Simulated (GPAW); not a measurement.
The system is CaCl2.

```
Ca Cl
1.0
     6.40524    0.00000    0.00000
     0.00000    6.40524    0.00000
     0.00000    0.00000    4.18433
Ca Cl
2 4
Direct
  0.00000 0.00000 0.00000
  0.50000 0.50000 0.50000
  0.19680 0.80320 0.50000
  0.30320 0.30320 0.00000
  0.80320 0.19680 0.50000
  0.69680 0.69680 0.00000
```

The cell comes from a database or a generator and needn't be the stable form of this composition.

* Program: GPAW 26.7.0
* Task: relaxation of cell and atoms
* Functional: PBEsol
* Dispersion: D4
* Potentials or basis: PAW data sets generated in the run's folder for this functional
* Cutoff: 600 eV
* Basis: pw
* k mesh: 3 × 3 × 5
* Occupations: fermi-dirac, width 0.05 eV
* Spin: no spin polarisation

At the start: pressure -1.6 GPa; volume 28.61 Å³/atom.

Question: Where does the relaxation end?

Answer: Over 7 steps the energy falls by 6.3 meV/atom and the volume is 27.34 Å³/atom (-4.4 %); space group P4_2/mnm (No. 136, to 0.05 Å).

The path:
| step | energy change (eV) | largest force (eV/Å) | pressure (GPa) | volume (Å³) |
| --- | --- | --- | --- | --- |
| 1 | 0.0000 | 0.0467 | -1.63 | 171.67 |
| 2 | -0.0034 | 0.0408 | -1.56 | 171.31 |
| 3 | -0.0348 | 0.0904 | 0.00 | 164.10 |
| 4 | -0.0356 | 0.0748 | -0.10 | 164.50 |
| 5 | -0.0365 | 0.0512 | -0.17 | 164.69 |
| 6 | -0.0374 | 0.0123 | -0.16 | 164.51 |
| 7 | -0.0376 | 0.0045 | -0.07 | 164.05 |

Final structure:
```
CELL_PARAMETERS angstrom
6.30931 0.00000 0.00000
0.00000 6.30931 0.00000
0.00000 0.00000 4.12099
ATOMIC_POSITIONS crystal
Ca 0.00000 0.00000 0.00000
Ca 0.50000 0.50000 0.50000
Cl 0.19702 0.80298 0.50000
Cl 0.30298 0.30298 0.00000
Cl 0.80298 0.19702 0.50000
Cl 0.69702 0.69702 0.00000
```

Caveat: the real-space grid changes only in steps as the cell moves.

Run time: the PBEsol+D4 cell relaxation behind this (6 atoms in its input) took 4.4 min of wall time on one thread of Arm Neoverse V2. The host was shared, so the time is rough.
